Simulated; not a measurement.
# Ga2Se3: a trial structure relaxed, part 2 of 4

Aim: relax Ga2Se3 from this start, structure reported for this formula (Cc, No. 9), and see where it ends.

DFT PBE, scalar-relativistic, plane waves, PAW. The steps go on from the part before.

## Step 3: Coarse relaxation

input.yaml: that of step 2 with these lines changed.

```diff
@@ -29 +29,6 @@
   eigenvalues: true
+relax:
+  adjacent_minimum: "off"
+  f_tol: 0.04
+  max_steps: 70
+  cell: { stress_tol: 0.4 }
```

The run is started by

```sh
> dft run input.yaml --threads 4 --pin off --max-ram 10240MiB --backend cpu --events-out ev --progress --plain --runs-dir out
```

Output:

```text
Warning: RAYON_NUM_THREADS=4 ignored (pool sized by the plan → 4); use --threads N
Engine: dft, x86_64-unknown-linux-gnu
Pseudopotentials: kind: paw
Pseudopotential: Ga, paw, valence charge 13, recommended cutoff 420 eV (normal), Ga.paw
Pseudopotential: Se, paw, valence charge 16, recommended cutoff 420 eV (normal), Se.paw
Functional definition: PBE
  parameter kappa = 0.804
  parameter beta = 0.06672455060314922
  exchange = pbe_x(kappa = kappa, mu = beta*pi^2/3)
  correlation = pbe_c(beta = beta)
Crystal: 10 atoms, lattice volume = 245.558 Å³
Basis set: ecut = 420 eV, 4803 PW (Γ), exchange–correlation on 90×90×90 points (8 copies of the dense FFT grid, shifted against one another)
Bands: 89, of which v1, the nominal top of the filled ones, is band 74 counted from 1 (73 counted from 0)
Symmetry: 2 space group operations
Space group: Cc (ITA 9), of the structure as read, at distance tolerance 6.3e-5 Å
k-points: 24 of 64 (time reversal used)
Non-local potential: Ga, projectors of the file, l = 0: 2, l = 1: 2, l = 2: 3, l = 3: 1
Non-local potential: Se, projectors of the file, l = 0: 2, l = 1: 2, l = 2: 3, l = 3: 1
PAW form: soft (Blöchl's): semilocal exchange-correlation on the pseudo side does not see the compensation charge
PAW one-centre angular grid: Ga, 590 points (default); XC on 64 Gauss nodes
PAW one-centre angular grid: Se, 590 points (default); XC on 64 Gauss nodes
Initial density: superposition of atomic densities (neutral atoms: chi_scale 0, normalization atom), corrected by the library's trained network
Initial wavefunctions: pseudopotential atomic-orbital guess
Functional: x = pbe(κ = 0.804, μ = 0.2195149727645171), c = pbe(β = 0.06672455060314922)
SCF iter   1: F=—  HF=-47952.285767 eV  |F-HF|=—  |Δ(HF+E_count)|=         —  Δρ=8.66e-4  dr2=1.80e-3  ethr=1.77e-3  ⟨swp⟩=5.8  Hψ=7697  notcnv=0  defer=6
preconditioner: auto → Resta (q_TF=auto, 2.508 Å⁻¹)  ε∞=3.4  [insulator: Δε(μ)=1.193 eV  Ē_g=14.291 eV  σ=0.100 eV  W_gap=1.00  n_scr=64 (ndim 8)  ℏωp=22.2 eV  f_vac=0.076  D(μ)=0.00/eV (n_scr^D=0)  ε∞_Penn≈3.4]
SCF iter   2: F=—  HF=-47952.282506 eV  |F-HF|=—  |Δ(HF+E_count)|=   3.26e-3  Δρ=7.10e-4  dr2=7.44e-4  ethr=1.22e-6  ⟨swp⟩=2.0  Hψ=3768  notcnv=0  defer=11
SCF iter   3: F=—  HF=-47952.282427 eV  |F-HF|=—  |Δ(HF+E_count)|=   7.91e-5  Δρ=3.25e-4  dr2=1.98e-4  ethr=5.03e-7  ⟨swp⟩=2.0  Hψ=2615  notcnv=0  defer=11
SCF iter   4: F=—  HF=-47952.282607 eV  |F-HF|=—  |Δ(HF+E_count)|=   1.80e-4  Δρ=1.03e-4  dr2=2.09e-5  ethr=1.34e-7  ⟨swp⟩=2.0  Hψ=3191  notcnv=0  defer=11
SCF iter   5: F=—  HF=-47952.282563 eV  |F-HF|=—  |Δ(HF+E_count)|=   4.42e-5  Δρ=4.89e-5  dr2=4.62e-6  ethr=1.41e-8  ⟨swp⟩=2.0  Hψ=3479  notcnv=0  defer=11
SCF iter   6: F=—  HF=-47952.282564 eV  |F-HF|=—  |Δ(HF+E_count)|=   1.39e-6  Δρ=1.42e-5  dr2=5.33e-7  ethr=3.12e-9  ⟨swp⟩=2.0  Hψ=2951  notcnv=0  defer=11
SCF iter   7: F=-47952.282565 eV  HF=-47952.282565 eV  |F-HF|=2.11e-8  |Δ(HF+E_count)|=   3.38e-7  Δρ=4.57e-6  dr2=4.50e-8  ethr=6.76e-11  ⟨swp⟩=7.3  Hψ=10295  notcnv=0
SCF 1 converged in 7 iterations: F = -47952.282565 eV  dr2 = 4.50e-8
relax step   1: F+E_penalty+E_count = -47952.28256459 eV  Δ(F+E_penalty+E_count) = +0.000e0 eV  max|allowed force component| = 4.083e-1 eV/Å  Δτ_max = 0.0000 Å  P = +3.039 GPa  Ω = 245.558 Å³  (7 SCF iters, dr2 threshold 1.00e-7 eV, accepted)
Crystal: 10 atoms, lattice volume = 266.062 Å³
Basis set: ecut = 420 eV, 5219 PW (Γ), exchange–correlation on 90×90×90 points (8 copies of the dense FFT grid, shifted against one another)
Initial density: handed on by an earlier stage of this run
Initial wavefunctions: those handed on with the density
iter 1 solved again at ethr=1.22e-4 eV; its pass at ethr=3.10e-3 eV (dr2=1.81e-1 eV) is discarded
SCF iter   1: F=—  HF=-47952.459159 eV  |F-HF|=—  |Δ(HF+E_count)|=         —  Δρ=1.04e-2  dr2=1.80e-1  ethr=1.22e-4  ⟨swp⟩=2.2  Hψ=10996  notcnv=0
preconditioner: auto → Resta (q_TF=auto, 2.474 Å⁻¹)  ε∞=3.3  [insulator: Δε(μ)=1.087 eV  Ē_g=14.035 eV  σ=0.100 eV  W_gap=1.00  n_scr=68 (ndim 8)  ℏωp=21.4 eV  f_vac=0.138  D(μ)=0.00/eV (n_scr^D=0)  ε∞_Penn≈3.3]
SCF iter   2: F=—  HF=-47952.413567 eV  |F-HF|=—  |Δ(HF+E_count)|=   4.56e-2  Δρ=5.04e-3  dr2=3.64e-2  ethr=1.22e-4  ⟨swp⟩=2.6  Hψ=3224  notcnv=0
SCF iter   3: F=—  HF=-47952.411184 eV  |F-HF|=—  |Δ(HF+E_count)|=   2.38e-3  Δρ=9.07e-4  dr2=2.26e-3  ethr=2.46e-5  ⟨swp⟩=2.0  Hψ=3794  notcnv=0
SCF iter   4: F=—  HF=-47952.411633 eV  |F-HF|=—  |Δ(HF+E_count)|=   4.49e-4  Δρ=4.89e-4  dr2=6.12e-4  ethr=1.53e-6  ⟨swp⟩=2.0  Hψ=3912  notcnv=0
SCF iter   5: F=—  HF=-47952.411806 eV  |F-HF|=—  |Δ(HF+E_count)|=   1.72e-4  Δρ=1.52e-4  dr2=8.34e-5  ethr=4.14e-7  ⟨swp⟩=2.0  Hψ=3192  notcnv=0
SCF iter   6: F=—  HF=-47952.411878 eV  |F-HF|=—  |Δ(HF+E_count)|=   7.18e-5  Δρ=5.46e-5  dr2=1.12e-5  ethr=5.63e-8  ⟨swp⟩=2.0  Hψ=3432  notcnv=0
SCF iter   7: F=—  HF=-47952.411892 eV  |F-HF|=—  |Δ(HF+E_count)|=   1.45e-5  Δρ=1.89e-5  dr2=1.74e-6  ethr=7.54e-9  ⟨swp⟩=2.0  Hψ=3912  notcnv=0
SCF iter   8: F=-47952.411893 eV  HF=-47952.411893 eV  |F-HF|=2.06e-7  |Δ(HF+E_count)|=   9.97e-7  Δρ=5.71e-6  dr2=1.10e-7  ethr=6.76e-10  ⟨swp⟩=6.8  Hψ=9612  notcnv=0
SCF 2 converged in 8 iterations: F = -47952.411893 eV  dr2 = 1.10e-7
relax step   2: F+E_penalty+E_count = -47952.41189326 eV  Δ(F+E_penalty+E_count) = -1.293e-1 eV  max|allowed force component| = 1.385e-1 eV/Å  Δτ_max = 0.1079 Å  P = +0.005 GPa  Ω = 266.062 Å³  energy of the carried Pulay correction = -3.347e-3 eV  (8 SCF iters, dr2 threshold 1.00e-6 eV, accepted)
Crystal: 10 atoms, lattice volume = 262.444 Å³
Basis set: ecut = 420 eV, 5137 PW (Γ), exchange–correlation on 90×90×90 points (8 copies of the dense FFT grid, shifted against one another)
iter 1 solved again at ethr=8.11e-6 eV; its pass at ethr=3.10e-3 eV (dr2=1.20e-2 eV) is discarded
SCF iter   1: F=—  HF=-47952.433115 eV  |F-HF|=—  |Δ(HF+E_count)|=         —  Δρ=2.32e-3  dr2=1.26e-2  ethr=8.11e-6  ⟨swp⟩=2.0  Hψ=10143  notcnv=0
preconditioner: auto → Resta (q_TF=auto, 2.480 Å⁻¹)  ε∞=3.3  [insulator: Δε(μ)=1.026 eV  Ē_g=14.109 eV  σ=0.100 eV  W_gap=1.00  n_scr=68 (ndim 8)  ℏωp=21.5 eV  f_vac=0.107  D(μ)=0.00/eV (n_scr^D=0)  ε∞_Penn≈3.3]
SCF iter   2: F=—  HF=-47952.429737 eV  |F-HF|=—  |Δ(HF+E_count)|=   3.38e-3  Δρ=1.11e-3  dr2=2.21e-3  ethr=8.11e-6  ⟨swp⟩=2.0  Hψ=2496  notcnv=0
SCF iter   3: F=—  HF=-47952.429409 eV  |F-HF|=—  |Δ(HF+E_count)|=   3.28e-4  Δρ=2.67e-4  dr2=1.56e-4  ethr=1.50e-6  ⟨swp⟩=2.0  Hψ=3732  notcnv=0
SCF iter   4: F=—  HF=-47952.429387 eV  |F-HF|=—  |Δ(HF+E_count)|=   2.17e-5  Δρ=1.33e-4  dr2=3.96e-5  ethr=1.05e-7  ⟨swp⟩=2.0  Hψ=3912  notcnv=0
SCF iter   5: F=—  HF=-47952.429394 eV  |F-HF|=—  |Δ(HF+E_count)|=   6.71e-6  Δρ=4.67e-5  dr2=6.83e-6  ethr=2.68e-8  ⟨swp⟩=2.0  Hψ=3157  notcnv=0
SCF iter   6: F=-47952.429397 eV  HF=-47952.429396 eV  |F-HF|=5.65e-7  |Δ(HF+E_count)|=   2.07e-6  Δρ=1.39e-5  dr2=6.89e-7  ethr=6.76e-10  ⟨swp⟩=3.7  Hψ=10052  notcnv=0
SCF 3 converged in 6 iterations: F = -47952.429397 eV  dr2 = 6.89e-7
relax step   3: F+E_penalty+E_count = -47952.42939660 eV  Δ(F+E_penalty+E_count) = -1.750e-2 eV  max|allowed force component| = 5.582e-2 eV/Å  Δτ_max = 0.0362 Å  P = +0.005 GPa  Ω = 262.444 Å³  energy of the carried Pulay correction = -2.776e-3 eV  (6 SCF iters, dr2 threshold 1.00e-6 eV, accepted)
Crystal: 10 atoms, lattice volume = 261.509 Å³
Basis set: ecut = 420 eV, 5109 PW (Γ), exchange–correlation on 90×90×90 points (8 copies of the dense FFT grid, shifted against one another)
iter 1 solved again at ethr=8.53e-7 eV; its pass at ethr=3.10e-3 eV (dr2=1.26e-3 eV) is discarded
SCF iter   1: F=—  HF=-47952.431839 eV  |F-HF|=—  |Δ(HF+E_count)|=         —  Δρ=8.61e-4  dr2=1.24e-3  ethr=8.53e-7  ⟨swp⟩=2.0  Hψ=8836  notcnv=0
preconditioner: auto → Resta (q_TF=auto, 2.481 Å⁻¹)  ε∞=3.3  [insulator: Δε(μ)=1.033 eV  Ē_g=14.094 eV  σ=0.100 eV  W_gap=1.00  n_scr=68 (ndim 8)  ℏωp=21.5 eV  f_vac=0.104  D(μ)=0.00/eV (n_scr^D=0)  ε∞_Penn≈3.3]
SCF iter   2: F=—  HF=-47952.431515 eV  |F-HF|=—  |Δ(HF+E_count)|=   3.24e-4  Δρ=4.06e-4  dr2=2.26e-4  ethr=8.38e-7  ⟨swp⟩=2.6  Hψ=3113  notcnv=0
SCF iter   3: F=—  HF=-47952.431491 eV  |F-HF|=—  |Δ(HF+E_count)|=   2.41e-5  Δρ=8.18e-5  dr2=1.39e-5  ethr=1.53e-7  ⟨swp⟩=2.0  Hψ=3664  notcnv=0
SCF iter   4: F=—  HF=-47952.431448 eV  |F-HF|=—  |Δ(HF+E_count)|=   4.30e-5  Δρ=4.04e-5  dr2=3.78e-6  ethr=9.41e-9  ⟨swp⟩=2.0  Hψ=3912  notcnv=0
SCF iter   5: F=—  HF=-47952.431449 eV  |F-HF|=—  |Δ(HF+E_count)|=   1.20e-6  Δρ=1.61e-5  dr2=8.41e-7  ethr=2.55e-9  ⟨swp⟩=2.0  Hψ=3091  notcnv=0
SCF iter   6: F=-47952.431449 eV  HF=-47952.431449 eV  |F-HF|=5.76e-8  |Δ(HF+E_count)|=   3.09e-7  Δρ=4.60e-6  dr2=6.51e-8  ethr=1.32e-10  ⟨swp⟩=6.0  Hψ=8465  notcnv=0
SCF 4 converged in 6 iterations: F = -47952.431449 eV  dr2 = 6.51e-8
relax step   4: F+E_penalty+E_count = -47952.43144915 eV  Δ(F+E_penalty+E_count) = -2.053e-3 eV  max|allowed force component| = 2.106e-2 eV/Å  Δτ_max = 0.0118 Å  P = -0.001 GPa  Ω = 261.509 Å³  energy of the carried Pulay correction = -2.627e-3 eV  (6 SCF iters, dr2 threshold 1.95e-7 eV, accepted)
Basis set: ecut = 420 eV, 5109 PW (Γ), exchange–correlation on 96×96×96 points (8 copies of the dense FFT grid, shifted against one another)
Initial wavefunctions: pseudopotential atomic-orbital guess (no wavefunctions were taken with the density)
iter 1 solved again at ethr=1.56e-7 eV; its pass at ethr=3.10e-3 eV (dr2=2.31e-4 eV) is discarded
SCF iter   1: F=—  HF=-47952.372327 eV  |F-HF|=—  |Δ(HF+E_count)|=         —  Δρ=9.76e-4  dr2=8.87e-5  ethr=1.56e-7  ⟨swp⟩=2.1  Hψ=11893  notcnv=0
preconditioner: auto → Resta (q_TF=auto, 2.481 Å⁻¹)  ε∞=3.3  [insulator: Δε(μ)=1.042 eV  Ē_g=14.093 eV  σ=0.100 eV  W_gap=1.00  n_scr=68 (ndim 8)  ℏωp=21.5 eV  f_vac=0.105  D(μ)=0.00/eV (n_scr^D=0)  ε∞_Penn≈3.3]
SCF iter   2: F=—  HF=-47952.418032 eV  |F-HF|=—  |Δ(HF+E_count)|=   4.57e-2  Δρ=4.93e-4  dr2=1.68e-5  ethr=5.99e-8  ⟨swp⟩=2.0  Hψ=2712  notcnv=0
SCF iter   3: F=—  HF=-47952.432622 eV  |F-HF|=—  |Δ(HF+E_count)|=   1.46e-2  Δρ=1.41e-4  dr2=2.57e-6  ethr=1.14e-8  ⟨swp⟩=2.0  Hψ=3432  notcnv=0
SCF iter   4: F=—  HF=-47952.433908 eV  |F-HF|=—  |Δ(HF+E_count)|=   1.29e-3  Δρ=2.81e-5  dr2=5.96e-7  ethr=1.73e-9  ⟨swp⟩=2.0  Hψ=3432  notcnv=0
SCF iter   5: F=—  HF=-47952.433946 eV  |F-HF|=—  |Δ(HF+E_count)|=   3.74e-5  Δρ=6.17e-6  dr2=1.10e-7  ethr=4.03e-10  ⟨swp⟩=2.0  Hψ=3192  notcnv=0
SCF iter   6: F=—  HF=-47952.433947 eV  |F-HF|=—  |Δ(HF+E_count)|=   1.09e-6  Δρ=2.26e-6  dr2=2.40e-8  ethr=7.44e-11  ⟨swp⟩=2.0  Hψ=3192  notcnv=0
SCF iter   7: F=-47952.433947 eV  HF=-47952.433947 eV  |F-HF|=8.53e-9  |Δ(HF+E_count)|=   3.49e-8  Δρ=7.34e-7  dr2=2.05e-9  ethr=4.32e-12  ⟨swp⟩=4.0  Hψ=7110  notcnv=0
SCF 5 converged in 7 iterations: F = -47952.433947 eV  dr2 = 2.05e-9
relax step   5: F+E_penalty+E_count = -47952.43394678 eV  Δ(F+E_penalty+E_count) = -2.498e-3 eV  max|allowed force component| = 2.103e-2 eV/Å  Δτ_max = 0.0000 Å  P = -0.004 GPa  Ω = 261.509 Å³  stress off target by 2.67e-2 GPa  SCF on the basis re-selected at this cell (its energy is not comparable with the rows above)  (7 SCF iters)
basis re-selected at this cell: Δ(F+E_penalty+E_count) = -2.498e-3 eV, ΔP = -0.003 GPa vs the last step (what re-selecting the basis moved, of the pressure what is left beyond the Pulay correction that the steps carried, after the strain that the cell walked since its last selection, with what the two solves' SCF thresholds leave and, on support functions, any second-order correction that the steps lacked; it is no measure of the basis error at this ecutwfc). The dense FFT grid was sized anew with the basis: this SCF ran on 48×48×48 points, the steps before it on 45×45×45, so part of this shift can come from that change (see relax.cell in the input reference). This SCF's stress stands 2.67e-2 GPa from its target on what of the cell is left free (relax.cell.stress_tol is 4.00e-1 GPa) and its largest allowed force component is 2.10e-2 eV/Å (relax.f_tol is 4.00e-2 eV/Å): within both
SCF converged after 7 iterations
Free energy (F): -47952.433947 eV
Harris-Foulkes:  -47952.433947 eV  (|F-HF|=8.53e-9)
Internal energy: -47952.433947 eV  (E = F + TS)
E sigma→0 (E₀):  -47952.433947 eV
Fermi energy:    6.743332 eV
--- Per-component energies (eV) ---
  E_band       = -2755.510830
  E_kinetic    = 1167.441555
  E_local      = -24335.808295  (includes V_loc(G=0)·N_el)
  E_nonlocal   = -1869.973026
  E_hartree    = 11720.241913
  E_xc         = -897.172712
  E_vxc        = -815.084487  (∫ρ·V_xc dr)
  E_paw        = -19429.631213  (= ΣΔE_a)
  E_vpaw       = -342.570518  (= ΣTr[D̂ρ^β])
  E_aug_tail   = -0.003979  (compensation charges beyond the density's cutoff)
  E_ewald      = -14307.528189
  E_smearing   = -0.000000  (= −TS)
  E_closure    = 0.000000  (closes the sum)
  Σ components = -47952.433947   (vs F -47952.433947, Δ=0.00e0)
--- Forces (eV/Å), atoms counted from 1 ---
  atom   1  Ga     0.00158801    -0.01315025    -0.01848746
  atom   2  Ga     0.00158801     0.01315025    -0.01848746
  atom   3  Ga     0.01650183    -0.01304435    -0.02102842
  atom   4  Ga     0.01650183     0.01304435    -0.02102842
  atom   5  Se    -0.00197490    -0.00334130     0.01808128
  atom   6  Se    -0.00197490     0.00334130     0.01808128
  atom   7  Se    -0.00325313     0.00389339     0.01557474
  atom   8  Se    -0.00325313    -0.00389339     0.01557474
  atom   9  Se    -0.01286372     0.00411739     0.00585568
  atom  10  Se    -0.01286372    -0.00411739     0.00585568
  max |Σ_I F_I| component: 8.37e-6 eV/Å
--- Stress (GPa, compression-positive) ---
        0.005035      -0.000000      -0.005288
       -0.000000       0.008944      -0.000000
       -0.005288      -0.000000      -0.025850
  P = ⅓ Tr σ = -0.0040 GPa (-0.040 kbar)
--- Band table (eV; the first three rows and the last of 24) ---
  k-point 0: bands = ["-41.2188", "-41.2188", "-41.2186", "-41.2184", "-41.1907", "-41.1906", "-41.1897", "-41.1895", "-41.1486", "-41.1486", "-41.1447", "-41.1446", "-41.1226", "-41.1225", "-41.1149", "-41.1149", "-41.1119", "-41.1118", "-41.0885", "-41.0884", "-40.5078", "-40.5078", "-40.5052", "-40.5051", "-40.3799", "-40.3798", "-40.3405", "-40.3404", "-40.3136", "-40.3136", "-8.7468", "-8.7254", "-8.7216", "-8.7002", "-8.6637", "-8.5750", "-8.5710", "-8.5657", "-8.5621", "-8.5541", "-8.5406", "-8.5388", "-8.5188", "-8.5138", "-8.5070", "-8.5046", "-8.4983", "-8.4965", "-8.4923", "-8.4872", "-7.4960", "-6.2231", "-6.1315", "-6.0774", "-5.5878", "-5.4782", "-0.4011", "-0.3159", "-0.2305", "1.7533", "2.3044", "2.4187", "2.4911", "3.0009", "3.2413", "3.6973", "3.7575", "4.1586", "4.6891", "5.1556", "5.3266", "5.6972", "6.0112", "6.2243", "7.2623", "7.9222", "8.7260", "9.2377", "10.5848", "10.7412", "10.7815", "10.9928", "11.1480", "11.4160", "11.5418", "11.7036", "12.1825", "12.6392", "12.8613"]
  k-point 1: bands = ["-41.2188", "-41.2188", "-41.2185", "-41.2184", "-41.1907", "-41.1906", "-41.1897", "-41.1895", "-41.1486", "-41.1486", "-41.1447", "-41.1446", "-41.1226", "-41.1225", "-41.1149", "-41.1149", "-41.1119", "-41.1118", "-41.0885", "-41.0884", "-40.5078", "-40.5078", "-40.5052", "-40.5051", "-40.3799", "-40.3799", "-40.3405", "-40.3404", "-40.3136", "-40.3136", "-8.7375", "-8.7245", "-8.7233", "-8.7030", "-8.6591", "-8.5972", "-8.5688", "-8.5665", "-8.5627", "-8.5556", "-8.5395", "-8.5389", "-8.5186", "-8.5151", "-8.5053", "-8.5042", "-8.4994", "-8.4977", "-8.4920", "-8.4882", "-7.3385", "-6.4591", "-6.1222", "-6.0842", "-5.5642", "-5.4919", "-0.3961", "-0.3523", "0.2004", "1.6929", "2.1712", "2.5288", "2.6869", "2.7616", "3.3065", "3.5394", "3.7430", "4.2179", "4.7189", "4.9761", "5.2565", "5.4040", "5.8213", "5.9524", "8.0252", "8.0588", "8.8976", "9.1056", "10.2959", "10.6665", "10.7650", "11.1742", "11.3875", "11.5179", "11.6906", "11.8829", "12.0015", "12.6292", "12.9316"]
  k-point 2: bands = ["-41.2188", "-41.2188", "-41.2185", "-41.2185", "-41.1907", "-41.1907", "-41.1896", "-41.1896", "-41.1486", "-41.1486", "-41.1446", "-41.1446", "-41.1226", "-41.1226", "-41.1149", "-41.1149", "-41.1119", "-41.1119", "-41.0884", "-41.0884", "-40.5078", "-40.5078", "-40.5052", "-40.5052", "-40.3799", "-40.3799", "-40.3405", "-40.3405", "-40.3136", "-40.3136", "-8.7271", "-8.7271", "-8.7135", "-8.7135", "-8.6383", "-8.6383", "-8.5656", "-8.5656", "-8.5604", "-8.5604", "-8.5386", "-8.5386", "-8.5174", "-8.5174", "-8.5036", "-8.5036", "-8.4999", "-8.4999", "-8.4904", "-8.4904", "-6.9341", "-6.9341", "-6.1018", "-6.1018", "-5.5252", "-5.5252", "-0.3900", "-0.3900", "1.1140", "1.1140", "2.3277", "2.3277", "2.7525", "2.7525", "3.4729", "3.4729", "3.7454", "3.7454", "4.7897", "4.7897", "5.2837", "5.2837", "5.8260", "5.8260", "8.2658", "8.2658", "8.9413", "8.9413", "10.5736", "10.5736", "11.1299", "11.1299", "11.5663", "11.5663", "11.8389", "11.8389", "12.2215", "12.2215", "13.0541"]
  k-point 23: bands = ["-41.2188", "-41.2188", "-41.2185", "-41.2185", "-41.1907", "-41.1907", "-41.1896", "-41.1896", "-41.1486", "-41.1486", "-41.1446", "-41.1446", "-41.1226", "-41.1226", "-41.1149", "-41.1149", "-41.1119", "-41.1119", "-41.0884", "-41.0884", "-40.5078", "-40.5078", "-40.5052", "-40.5052", "-40.3799", "-40.3799", "-40.3405", "-40.3405", "-40.3136", "-40.3136", "-8.7251", "-8.7251", "-8.7109", "-8.7109", "-8.6528", "-8.6528", "-8.5624", "-8.5624", "-8.5521", "-8.5521", "-8.5427", "-8.5427", "-8.5189", "-8.5189", "-8.5078", "-8.5078", "-8.4960", "-8.4960", "-8.4895", "-8.4895", "-6.5717", "-6.5717", "-6.4555", "-6.4555", "-5.6475", "-5.6475", "0.0642", "0.0642", "0.6152", "0.6152", "2.6456", "2.6456", "3.3762", "3.3762", "3.6122", "3.6122", "3.9801", "3.9801", "4.3523", "4.3523", "4.5967", "4.5967", "5.5260", "5.5260", "8.8112", "8.8112", "8.9171", "8.9171", "9.9163", "9.9163", "10.4011", "10.4011", "11.2466", "11.2466", "12.0650", "12.0650", "12.5421", "12.5421", "13.1176"]
--- Relaxed structure (4 steps of the walk, 4 accepted, 1 SCFs on fresh bases) ---
  F+E_penalty+E_count = -47952.43394678 eV   max|allowed force component| = 2.103e-2 eV/Å   (the final SCF, on the basis selected at the relaxed cell)
  cell:  # Å, volume = 261.5091 Å³
    - [3.4018326367210627, -5.995992914050877, -0.011131462489211673]
    - [3.4018326367210627, 5.995992914050877, -0.011131462489211673]
    - [-2.1371498162760636, 0.0, 6.417356993385098]
  atoms:
    - { symbol: Ga, position: [0.21723596768640868, 0.7196953218572204, 0.9951751775027073] }
    - { symbol: Ga, position: [0.7196953218572206, 0.2172359676864089, 0.4951751775027075] }
    - { symbol: Ga, position: [0.5854631391996222, 0.41591601597231664, -0.0003868848432869289] }
    - { symbol: Ga, position: [0.41591601597231664, 0.5854631391996221, 0.49961311515671314] }
    - { symbol: Se, position: [0.6133337258972257, 0.0988696980097836, 0.10739809617057768] }
    - { symbol: Se, position: [0.09886969800978354, 0.6133337258972256, 0.6073980961705777] }
    - { symbol: Se, position: [0.25912589621511906, 0.41536412437421266, 0.11318078400323674] }
    - { symbol: Se, position: [0.41536412437421255, 0.259125896215119, 0.6131807840032368] }
    - { symbol: Se, position: [0.9530554023817757, 0.7815407084063151, 0.13703282716676504] }
    - { symbol: Se, position: [0.7815407084063151, 0.9530554023817757, 0.6370328271667651] }
```

Run time: 94 s. Hardware: 4 threads of Intel Xeon Platinum 8259CL at 2.50GHz (Skylake/Cascade Lake), shared host; peak memory 1.1 GiB.

Step by step:

```csv
step,E - E(step 1) (eV/cell),largest force component (eV/Å),pressure (GPa),volume (Å³)
1,0.0000,0.4083,3.04,245.56
2,-0.1293,0.1385,0.01,266.06
3,-0.1468,0.0558,0.00,262.44
4,-0.1489,0.0211,0.00,261.51
5,-0.1514,0.0210,0.00,261.51
```

Step 1 is the start. Step 5 repeats the geometry before it on a plane-wave basis chosen anew for that cell, so its energy need not be comparable with the rows above.

Lengths and angles in the start's conventional setting:

|  | before | after | change |
| --- | --- | --- | --- |
| a (Å) | 6.660 | 6.804 | +2.2 % |
| b (Å) | 11.650 | 11.992 | +2.9 % |
| c (Å) | 6.660 | 6.764 | +1.6 % |
| β (°) | 108.12 | 108.61 | +0.5 % |
| volume (Å³/atom) | 24.56 | 26.15 | +6.5 % |
| shortest distance (Å) | 2.315 | 2.368 | +2.3 % |
| space group (0.01 Å) | Cc | Cc | same |

Forces and stress were held to the start's 2 operations: a distortion of lower symmetry was not tested.

[end of part 2 of 4]
